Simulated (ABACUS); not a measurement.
SiC (Moissanite 3C), 2 atoms in the cell. Symmetry: F-43m, No. 216, cubic system. The conventional cell has a = 4.358 Å, b = 4.358 Å, c = 4.358 Å, α = 90.00°, β = 90.00°, γ = 90.00°. Around Si (site symmetry -43m) lie 4 C at 1.89 Å. C (site symmetry -43m) has 4 Si at 1.89 Å as nearest neighbours. 

| Item | Value |
| --- | --- |
| Program | ABACUS 3.10.1 |
| Task | band structure |
| Functional | revTPSS |
| Potentials or basis | SG15 ONCV 1.2 PBE |
| Cutoff | 1293 eV |
| Density cutoff | 5170 eV |
| Basis | plane waves |
| Occupations | fermi-dirac, width 0.05 eV |
| Spin | no spin polarisation |
| Radial cutoff of the potentials (pseudo_rcut) | 10 bohr |
| Threshold of the eigensolver | 1e-07 Ry |
| Density | read from an earlier self-consistent run |
| Path | G-X-W-K-G-L-U-W-L-K, U-X |
| Points for each segment of the path | 10 |
| SCF threshold on the density | 1e-08 |
| Max SCF steps | 100 |
| Eigensolver | dav |
| Mixing | broyden |
| Mixing share | 0.7 |
| Symmetry key | -1 |
| Bands | 14 |

Potentials or basis: SG15 ONCV 1.2 PBE, plane waves.

Command:

```sh
$ OMP_NUM_THREADS=1 mpirun -np 4 abacus > log
```

Hardware: 4 MPI ranks on AMD EPYC 9R45 96-Core Processor (Zen 5), on a shared host.

Problem. Estimate the wall time of this run.

Solution. Wall time 9.8 s on 4 MPI ranks on AMD EPYC 9R45 96-Core Processor (Zen 5), on a shared host, peak memory 0.36 GiB a rank. Counts: scf iterations 1, k points 102, bands 14, ranks 4.
